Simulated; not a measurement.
# CsFe2As2 (I4/mmm): further runs

One crystal, CsFe2As2, is run at these levels: PBEsol; tasks: relaxation of cell and atoms.

Everything below comes from runs of the program. Logs are shortened: lines on timing, memory, paths and dates and some standing lists are left out, and cuts for length are marked.

## 1. Starting point

Symmetry: I4/mmm, No. 139, tetragonal system. Conventional cell: a = 3.672 Å, b = 3.672 Å, c = 16.013 Å, α = 90.00°, β = 90.00°, γ = 90.00°. Cs (site symmetry 4/mmm) has 8 As at 3.60 Å and 4 Cs at 3.67 Å as nearest neighbours. As (site symmetry 4mm) has 4 Fe at 2.38 Å as nearest neighbours. Fe (site symmetry -4m2) is surrounded by 4 As at 2.38 Å and 4 Fe at 2.60 Å.

The cell is a database's computed one.

## 2. Relaxation of cell and atoms, PBEsol, collinear spin, ferromagnetic start

File input.yaml:

```yaml
crystal:
  lattice:
    - [-1.8358357573, 1.8358357573, 8.0064421533]
    - [1.8358357573, -1.8358357573, 8.0064421533]
    - [1.8358357573, 1.8358357573, -8.0064421533]
  atoms:
    - { symbol: Cs, position: [0.0, 0.0, 0.0] }
    - { symbol: As, position: [0.34436788, 0.34436788, 0.0] }
    - { symbol: As, position: [0.65563212, 0.65563212, 0.0] }
    - { symbol: Fe, position: [0.25, 0.75, 0.5], spin: 3.0 }
    - { symbol: Fe, position: [0.75, 0.25, 0.5], spin: 3.0 }
hamiltonian:
  xc: pbesol
  pseudopotentials: { kind: paw }
magnetization:
  spin_polarized: true
kpoints:
  mp_grid: { grid: [10, 10, 10] }
scf:
  occupations: { method: fermi_dirac, width: 0.05 }
output:
  forces: true
  stress: true
  eigenvalues: true
relax:
  f_tol: 0.01
  max_steps: 40
  cell: { stress_tol: 0.05 }
```

Potentials or basis: built-in PAW.

Run with:

```sh
> dft run input.yaml --threads 2 --pin off --max-ram 5632MiB --backend cpu --events-out ev --progress --plain --runs-dir out
```

Log:

```text
Warning: RAYON_NUM_THREADS=2 ignored (pool sized by the plan → 2); use --threads N
basis.fft_grid_basis auto: the FFT boxes are laid along the combinations [[1, 0, 1], [0, 1, 1], [0, 0, 1]] of the cell's own vectors, 3.672, 3.672 and 8.417 Å long. The dense box has 25×25×60 points. Along the cell's own vectors, as sized, it would have 60×60×60, 5.76 times as many. Of the 16 symmetry operations that the crystal satisfies within crystal.symmetry.tolerance (time reversal apart; of a slab, those that keep its plane) the dense box along the cell's own vectors carries 16, and the one as laid loses 12 of those. basis.fft_grid_basis: typed keeps the cell's own vectors: state it where this run's energies or levels are differenced outside the engine with another run's, or held beside a run that keeps those vectors.
Engine: dft, aarch64-unknown-linux-gnu
Pseudopotentials: kind: paw
Pseudopotential: Cs, paw, valence charge 9, recommended cutoff 420 eV (normal), Cs.paw
Pseudopotential: As, paw, valence charge 15, recommended cutoff 420 eV (normal), As.paw
Pseudopotential: Fe, paw, valence charge 16, recommended cutoff 420 eV (normal), Fe.paw
Functional definition: PBEsol
  exchange = pbesol_x
  correlation = pbesol_c
Crystal: 5 atoms, lattice volume = 107.936 Å³
Basis set: ecut = 420 eV, 2127 PW (Γ), FFT grids on a1+a3, a2+a3, a3, exchange–correlation on 50×50×120 points (8 copies of the dense FFT grid, shifted against one another)
Bands: 47, of which v1, the nominal top of the filled ones, is band 36 counted from 1 (35 counted from 0)
Symmetry: 16 space group operations
Space group: I4/mmm (ITA 139), of the structure as read, at distance tolerance 4.8e-5 Å
Magnetic group: BNS 139.531 (UNI 1191), of the structure as read, at distance tolerance 4.8e-5 Å
k-points: 102 of 1000
Non-local potential: Cs, projectors of the file, l = 0: 3, l = 1: 2, l = 2: 2, l = 3: 2
Non-local potential: As, projectors of the file, l = 0: 2, l = 1: 2, l = 2: 3, l = 3: 1
Non-local potential: Fe, projectors of the file, l = 0: 3, l = 1: 2, l = 2: 3, l = 3: 1
PAW form: soft (Blöchl's): semilocal exchange-correlation on the pseudo side does not see the compensation charge
PAW frozen core: Cs, regenerated for the run's functional, and the local potential with it (the file was generated under x = pbe(κ = 0.804, μ = 0.2195149727645171), c = pbe(β = 0.06672455060314922))
PAW frozen core: As, regenerated for the run's functional, and the local potential with it (the file was generated under x = pbe(κ = 0.804, μ = 0.2195149727645171), c = pbe(β = 0.06672455060314922))
PAW frozen core: Fe, regenerated for the run's functional, and the local potential with it (the file was generated under x = pbe(κ = 0.804, μ = 0.2195149727645171), c = pbe(β = 0.06672455060314922))
PAW one-centre angular grid: Cs, 194 points (default); XC on 64 Gauss nodes
PAW one-centre angular grid: As, 590 points (default); XC on 64 Gauss nodes
PAW one-centre angular grid: Fe, 590 points (default); XC on 64 Gauss nodes
Initial density: superposition of atomic densities (chi_scale 0.1, normalization cell, long waves kept (reshape's long-wave potential 0.15 eV rms))
Starting moments: Σ|m| = 6 μB on 2 of 5 sites
Initial wavefunctions: pseudopotential atomic-orbital guess
Functional: x = pbesol(κ = 0.804, μ = 0.12345679012345678), c = pbesol(β = 0.046)
SCF iter   1: F=—  HF=-24110.294160 eV  |F-HF|=—  |Δ(HF+E_count)|=         —  Δρ=3.06e-2 (↑3.06e-2 ↓2.33e-2)  dr2=5.66e0  dr2_m=1.49e-1  M=5.012 μB ∫|m|=5.558 μB  β_m=0.30  ethr=3.10e-3  ⟨swp⟩=7.2  Hψ=37301  notcnv=0  defer=45
Mixer restart at iter 1: flushing history
preconditioner: auto → Kerker (q_TF=auto, 2.544 Å⁻¹)  [metal: Δε(μ)=0.001 eV  Ē_g=8.431 eV  σ=0.050 eV  W_gap=0.00  n_scr=34 (ndim 8)  ℏωp=20.5 eV  f_vac=0.002  D(μ)=5.24/eV (n_scr^D=50)]
spin=Collinear: Kerker preconditioning applied to the charge; magnetization (m = ρ↑ − ρ↓) channel mixes plain (no charge-response kernel on spin).
SCF iter   2: F=—  HF=-24109.702987 eV  |F-HF|=—  |Δ(HF+E_count)|=   5.91e-1  Δρ=1.76e-2 (↑1.76e-2 ↓1.65e-2)  dr2=2.65e0  dr2_m=9.66e-2  M=4.862 μB ∫|m|=5.437 μB  β_m=0.47  ethr=3.10e-3  ⟨swp⟩=2.0  Hψ=12787  notcnv=0  defer=630
SCF iter   3: F=—  HF=-24110.291814 eV  |F-HF|=—  |Δ(HF+E_count)|=   5.89e-1  Δρ=1.64e-2 (↑1.64e-2 ↓1.55e-2)  dr2=7.20e-1  dr2_m=1.95e-1  M=4.298 μB ∫|m|=5.036 μB  β_m=0.57  ethr=3.10e-3  ⟨swp⟩=2.6  Hψ=12978  notcnv=0  defer=630
SCF iter   4: F=—  HF=-24110.638877 eV  |F-HF|=—  |Δ(HF+E_count)|=   3.47e-1  Δρ=1.95e-2 (↑1.11e-2 ↓1.95e-2)  dr2=2.59e-1  dr2_m=2.16e-1  M=3.629 μB ∫|m|=4.539 μB  β_m=0.30  ethr=1.01e-3  ⟨swp⟩=2.7  Hψ=14295  notcnv=0  defer=713
SCF iter   5: F=—  HF=-24111.285101 eV  |F-HF|=—  |Δ(HF+E_count)|=         —  Δρ=4.80e-2 (↑4.80e-2 ↓4.16e-2)  dr2=1.03e-1  dr2_m=1.95e0  M=2.190 μB ∫|m|=3.045 μB  β_m=1.00  ethr=3.64e-4  ⟨swp⟩=3.1  Hψ=15029  notcnv=0  defer=713
Mixer restart at iter 5: flushing history
SCF iter   6: F=—  HF=-24111.041912 eV  |F-HF|=—  |Δ(HF+E_count)|=   2.43e-1  Δρ=1.79e-2 (↑2.81e-3 ↓1.79e-2)  dr2=5.04e-1  dr2_m=6.30e-2  M=1.958 μB ∫|m|=2.773 μB  β_m=0.81  ethr=7.04e-5  ⟨swp⟩=3.0  Hψ=20893  notcnv=0  defer=715
SCF iter   7: F=—  HF=-24111.095293 eV  |F-HF|=—  |Δ(HF+E_count)|=   5.34e-2  Δρ=1.76e-2 (↑1.76e-2 ↓9.55e-3)  dr2=4.58e-1  dr2_m=1.70e-2  M=1.959 μB ∫|m|=2.692 μB  β_m=0.63  ethr=7.04e-5  ⟨swp⟩=3.7  Hψ=23198  notcnv=0  defer=619
SCF iter   8: F=—  HF=-24110.990353 eV  |F-HF|=—  |Δ(HF+E_count)|=   1.05e-1  Δρ=3.53e-3 (↑2.27e-3 ↓3.53e-3)  dr2=2.77e-2  dr2_m=7.45e-3  M=1.936 μB ∫|m|=2.692 μB  β_m=0.77  ethr=7.04e-5  ⟨swp⟩=3.0  Hψ=21089  notcnv=0  defer=620
SCF iter   9: F=—  HF=-24110.986700 eV  |F-HF|=—  |Δ(HF+E_count)|=   3.65e-3  Δρ=9.13e-4 (↑9.13e-4 ↓8.33e-4)  dr2=3.30e-3  dr2_m=1.26e-5  M=1.948 μB ∫|m|=2.680 μB  β_m=0.68  ethr=3.90e-5  ⟨swp⟩=2.8  Hψ=16460  notcnv=0  defer=619
[... 88 lines left out ...]
SCF iter   7: F=—  HF=-24111.128735 eV  |F-HF|=—  |Δ(HF+E_count)|=  8.73e-10  Δρ=2.40e-7 (↑2.40e-7 ↓2.00e-7)  dr2=5.47e-11  dr2_m=4.12e-11  M=1.544 μB ∫|m|=2.119 μB  β_m=0.95  ethr=1.00e-12  ⟨swp⟩=2.0  Hψ=14702  notcnv=0
SCF iter   8: F=—  HF=-24111.128735 eV  |F-HF|=—  |Δ(HF+E_count)|=  1.09e-11  Δρ=2.48e-8 (↑2.48e-8 ↓2.32e-8)  dr2=6.81e-12  dr2_m=1.74e-13  M=1.544 μB ∫|m|=2.119 μB  β_m=0.97  ethr=1.00e-12  ⟨swp⟩=1.1  Hψ=9608  notcnv=0
SCF iter   9: F=-24111.128735 eV  HF=-24111.128735 eV  |F-HF|=0.00e0  |Δ(HF+E_count)|=  7.28e-12  Δρ=2.79e-8 (↑1.70e-8 ↓2.79e-8)  dr2=2.50e-12  dr2_m=3.98e-14  M=1.544 μB ∫|m|=2.119 μB  ethr=1.00e-12  ⟨swp⟩=2.3  Hψ=25945  notcnv=0
SCF 6 converged in 9 iterations: F = -24111.128735 eV  dr2 = 2.50e-12
relax step   6: F+E_penalty+E_count = -24111.12873521 eV  Δ(F+E_penalty+E_count) = +4.634e-4 eV  max|allowed force component| = 2.721e-3 eV/Å  Δτ_max = 0.0000 Å  P = -0.000 GPa  Ω = 103.791 Å³  stress off target by 9.71e-3 GPa  SCF on the basis re-selected at this cell (its energy is not comparable with the rows above)  (9 SCF iters)
basis re-selected at this cell: Δ(F+E_penalty+E_count) = +4.634e-4 eV, ΔP = +0.002 GPa vs the last step (what re-selecting the basis moved, of the pressure what is left beyond the Pulay correction that the steps carried, after the strain that the cell walked since its last selection, with what the two solves' SCF thresholds leave and, on support functions, any second-order correction that the steps lacked; it is no measure of the basis error at this ecutwfc). The dense FFT grid was sized anew with the basis: this SCF ran on 25×25×54 points, the steps before it on 25×25×60, so part of this shift can come from that change (see relax.cell in the input reference). This SCF's stress stands 9.71e-3 GPa from its target on what of the cell is left free (relax.cell.stress_tol is 5.00e-2 GPa) and its largest allowed force component is 2.72e-3 eV/Å (relax.f_tol is 1.00e-2 eV/Å): within both
SCF converged after 9 iterations
Magnetization: 1.5441 μB (36.2721 up, 34.7279 down)
Absolute magnetization: 2.1160 μB (∫|ρ↑−ρ↓|, with the PAW one-centre terms)
Spin contamination: 0.0620 ħ² per cell (⟨S²⟩ above its minimum at these occupations)
Per-site moments (μB) at R_I (Å): [(-0.015187259779793922, 1.4659370441837003), (-0.05730429448376031, 0.9537004248380351), (-0.057304294483760294, 0.9537004248380356), (0.8781599839935337, 0.9537004248380351), (0.8781599839935337, 0.9537004248380351)]
Free energy (F): -24111.128735 eV
Harris-Foulkes:  -24111.128735 eV  (|F-HF|=0.00e0)
Internal energy: -24111.093843 eV  (E = F + TS)
E sigma→0 (E₀):  -24111.111289 eV
Entropy (-TS):   -0.034892 eV (-6.978 meV/atom)
Fermi energy:    11.338544 eV
--- Per-component energies (eV) ---
  E_band       = -1072.630676
  E_kinetic    = 1063.224117
  E_local      = -14062.070342  (includes V_loc(G=0)·N_el)
  E_nonlocal   = -867.471974
  E_hartree    = 6771.082689
  E_xc         = -568.370195
  E_vxc        = -593.019430  (∫ρ·V_xc dr)
  E_paw        = -11239.590908  (= ΣΔE_a)
  E_vpaw       = -155.460204  (= ΣTr[D̂ρ^β])
  E_aug_tail   = 0.001628  (compensation charges beyond the density's cutoff)
  E_ewald      = -5210.334279
  E_core_change = 2.435421  (= ΣΔE_core)
  E_smearing   = -0.034892  (= −TS)
  E_closure    = 0.000000  (closes the sum)
  Σ components = -24111.128735   (vs F -24111.128735, Δ=0.00e0)
--- Forces (eV/Å), atoms counted from 1 ---
  atom   1  Cs     0.00000000     0.00000000    -0.00000000
  atom   2  As     0.00000000     0.00000000    -0.00272060
  atom   3  As     0.00000000     0.00000000     0.00272060
  atom   4  Fe     0.00000000    -0.00000000     0.00000000
  atom   5  Fe     0.00000000     0.00000000     0.00000000
  max |Σ_I F_I| component: 8.67e-19 eV/Å
--- Stress (GPa, compression-positive) ---
        0.004703       0.000000       0.000000
        0.000000       0.004703       0.000000
        0.000000      -0.000000      -0.009710
  P = ⅓ Tr σ = -0.0001 GPa (-0.001 kbar)
--- Band table (eV; the first three rows and the last of 204) ---
  k-point 0 ↑: bands = ["-75.5880", "-75.5544", "-41.9550", "-41.9550", "-41.8095", "-41.8095", "-41.6273", "-41.5924", "-23.8554", "-23.8519", "-23.8366", "-23.8355", "-23.8340", "-23.8340", "-23.8335", "-23.8335", "-23.8116", "-23.8116", "-11.1240", "-0.9539", "-0.0820", "2.5511", "2.9071", "2.9071", "6.5092", "7.2463", "7.8351", "7.8351", "8.4081", "9.2925", "9.2925", "10.3800", "10.4510", "10.8762", "11.4287", "11.4287", "11.8624", "12.7565", "13.5386", "14.2075", "14.5553", "14.5553", "15.3129", "16.9196", "17.2806", "17.7396", "17.7396"]
  k-point 1 ↑: bands = ["-75.5863", "-75.5560", "-41.9569", "-41.9399", "-41.8254", "-41.8081", "-41.6255", "-41.5940", "-23.8548", "-23.8517", "-23.8367", "-23.8357", "-23.8343", "-23.8339", "-23.8339", "-23.8336", "-23.8114", "-23.8114", "-11.0821", "-0.8239", "0.0231", "2.5142", "2.6854", "2.7224", "6.7719", "7.3312", "7.6155", "7.9112", "8.5269", "8.8916", "9.2367", "10.4082", "10.4865", "10.7635", "10.9606", "11.0229", "12.1112", "12.8566", "13.4462", "13.7215", "14.5881", "14.6719", "16.3615", "17.1114", "17.2341", "18.1243", "18.5725"]
  k-point 2 ↑: bands = ["-75.5821", "-75.5601", "-41.9619", "-41.9001", "-41.8669", "-41.8046", "-41.6210", "-41.5981", "-23.8533", "-23.8510", "-23.8369", "-23.8362", "-23.8352", "-23.8348", "-23.8339", "-23.8336", "-23.8108", "-23.8108", "-10.9717", "-0.4690", "0.3011", "2.2624", "2.2844", "2.4353", "6.9732", "7.5165", "7.5896", "7.9693", "8.1168", "8.7945", "9.0552", "10.2534", "10.2630", "10.4698", "10.5007", "10.5894", "12.2370", "12.7108", "12.7140", "13.2326", "15.4200", "15.8075", "16.3037", "16.4673", "17.3300", "17.7097", "18.6593"]
  k-point 101 ↓: bands = ["-74.5807", "-74.5461", "-40.9386", "-40.9386", "-40.7860", "-40.7860", "-40.7144", "-40.6781", "-23.8686", "-23.8650", "-23.8519", "-23.8508", "-23.8486", "-23.8486", "-23.8481", "-23.8481", "-23.8277", "-23.8276", "-11.1334", "-1.2068", "0.3181", "2.2085", "2.8973", "2.8973", "7.1423", "7.2610", "8.2893", "8.2893", "8.9478", "9.6607", "9.6607", "10.9345", "11.1597", "11.3651", "12.0355", "12.1991", "12.1991", "12.5764", "13.7008", "14.5028", "14.5028", "15.3722", "16.7480", "16.9183", "17.0288", "18.5909", "19.2457"]
--- Relaxed structure (5 steps of the walk, 5 accepted, 1 SCFs on fresh bases) ---
  F+E_penalty+E_count = -24111.12873521 eV   max|allowed force component| = 2.721e-3 eV/Å   (the final SCF, on the basis selected at the relaxed cell)
  cell:  # Å, volume = 103.7914 Å³
    - [-1.849209615085868, 1.849209615085868, 7.588030996989805]
    - [1.849209615085868, -1.849209615085868, 7.588030996989805]
    - [1.849209615085868, 1.849209615085868, -7.588030996989805]
  atoms:
    - { symbol: Cs, position: [-2.0989514882835684e-20, -2.0989514882835603e-20, 3.766016402232305e-35] }
    - { symbol: As, position: [0.34144151342513224, 0.34144151342513224, -3.8549830257509643e-35] }
    - { symbol: As, position: [0.6585584865748677, 0.6585584865748677, -3.740798343135561e-36] }
    - { symbol: Fe, position: [0.24999999999999997, 0.75, 0.5] }
    - { symbol: Fe, position: [0.75, 0.24999999999999997, 0.5] }
```

Wall time 7.3 min (2 threads of Arm Neoverse N1, shared host); peak memory 1 GiB.

What came out:

- Free energy: -24111.1287 eV
- Relaxed volume: 20.76 Å³/atom
- Relaxed cell: a = 8.026 Å, b = 8.026 Å, c = 8.026 Å, α = 153.36°, β = 153.36°, γ = 38.03°
- Space group after relaxing (to 0.05 Å): I4/mmm (No. 139)
- Energy gained by relaxing: 28.4 meV/atom
- Ionic steps: 6
- Pressure after relaxing: 0.0 GPa
- Band gap on the k mesh: none (metal or under the smearing width)
- Net moment: 1.54 μB per cell
- Absolute moment: 2.12 μB per cell
- Site moments: Cs -0.02; As -0.06; Fe +0.88 μB

Forces on the atoms (eV/Å):
```
Cs   0.000  0.000  0.000
As   0.000  0.000 -0.003
As   0.000  0.000  0.003
Fe   0.000  0.000  0.000
Fe   0.000  0.000  0.000
```

Step by step:
| step | energy change (eV) | largest force (eV/Å) | volume (Å³) |
| --- | --- | --- | --- |
| 1 | 0.0000 | 0.9409 | 107.94 |
| 2 | -0.1048 | 0.5023 | 104.78 |
| 3 | -0.1405 | 0.0504 | 103.00 |
| 4 | -0.1424 | 0.0059 | 103.76 |
| 5 | -0.1425 | 0.0028 | 103.79 |
| 6 | -0.1421 | 0.0027 | 103.79 |

Final structure:
```xyz
5
Lattice="-1.8492 1.8492 7.5880 1.8492 -1.8492 7.5880 1.8492 1.8492 -7.5880" Properties=species:S:1:pos:R:3 pbc="T T T"
Cs    0.0000    0.0000    0.0000
As    0.0000    0.0000    5.1817
As    0.0000    0.0000    9.9943
Fe    1.8492    0.0000    3.7940
Fe    0.0000    1.8492    3.7940
```

Levels at points of the mesh, in eV from the Fermi level:
Spin up:
```
              k point  band 34  band 35  band 36  band 37  band 38  band 39
   (0.00, 0.00, 0.00)    -0.46     0.09     0.09     0.52     1.42     2.20
  (0.00, 0.00, -0.50)    -1.81    -1.07    -0.82    -0.71    -0.71     0.84
  (0.00, -0.50, 0.00)    -1.40    -1.10    -1.03     0.94     1.35     2.26
(-0.50, -0.50, -0.50)    -0.34    -0.27     0.19     0.19     0.52     2.35
```
Spin down:
| k point | band 31 | band 32 | band 33 | band 34 | band 35 | band 36 | band 37 | band 38 |
| --- | --- | --- | --- | --- | --- | --- | --- | --- |
| (0.00, 0.00, 0.00) | -1.77 | -0.63 | -0.37 | 0.70 | 0.78 | 0.78 | 1.24 | 1.53 |
| (0.00, 0.00, -0.50) | -1.62 | -1.55 | -1.49 | -1.40 | -0.16 | 0.02 | 0.30 | 0.30 |
| (0.00, -0.50, 0.00) | -0.95 | -0.94 | -0.59 | -0.51 | -0.44 | -0.40 | 1.41 | 1.81 |
| (-0.50, -0.50, -0.50) | -1.68 | -0.40 | -0.18 | 0.03 | 0.70 | 0.86 | 0.86 | 1.24 |

Caveat: the plane-wave basis is chosen anew once the cell has moved, so the energies of steps on either side of that aren't comparable; only a ferromagnetic start was run, and an antiferromagnetic order may lie lower in energy; the PAW data sets come from PBE, with cores solved anew for the run's functional, which leaves a small shift of forces and pressure.

(Continued in part 2 of 3.)
